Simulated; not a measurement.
## ScAu₂: strain energy, fitted

ScAu₂, I4/mmm, a = 3.511 Å, c = 8.682 Å. The structure is a Materials Project entry; whether it is the stable form wasn't checked. The program: PBEsol, PAW, 420 eV, Γ-centred 10×10×4 mesh on 6 atoms, Gaussian smearing 0.10 eV; no spin polarisation. Series: uniaxial strain along c, with a, b and atoms relaxed; x is the strain in per cent. y is the free energy over the unstrained cell, V0 = 17.839 Å³/atom.

| x (%) | y (meV/atom) |
| --- | --- |
| -3.0 | ? |
| -2.0 | 4.33 |
| -1.0 | 0.97 |
| 0.0 | 0.00 |
| 1.0 | 1.12 |
| 2.0 | 4.05 |
| 3.0 | 8.54 |

**Question.** Fit y = c2 x² + c3 x³ to the other rows, turn c2 into a modulus, and predict the missing energy.

**Answer.** Least squares on the rows shown. y = 1.034 x² − 0.02652 x³. In eV per unit strain² c2 is 10.34; this is Young's modulus along the axis (E = ½ Y V0 ε²): 2 × 10.34 × 160.2 / (17.839) = 186 GPa. The unstrained cell keeps some stress along the strain, worth a slope of 0.12 meV/atom per %, which the form leaves out. With a term in x⁴ added, the coefficient of x² becomes 1.081, 5 % more, which shows how far this figure hangs on the form. At x = -3.0 the fit asked for gives 10.02 meV/atom. The run gave 10.42 meV/atom, so the fit is 0.40 meV/atom too low, 3.8 % of the span of the series, against an rms of 0.09 meV/atom on the fitted rows. The row lies outside the fitted range. With a term in x⁴ added, a fit to the same known rows predicts 9.45 meV/atom, further off still.

Spin–orbit coupling is left out, which can shift energies with elements as heavy as these.

Wall-clock times with 6 atoms in the input, where recorded: PBEsol single point, 19 s; PBEsol cell relaxation (6 runs), 26 to 32 s each. They ran on one thread (processor not recorded). This isn't a like-for-like benchmark. The program was a development build.
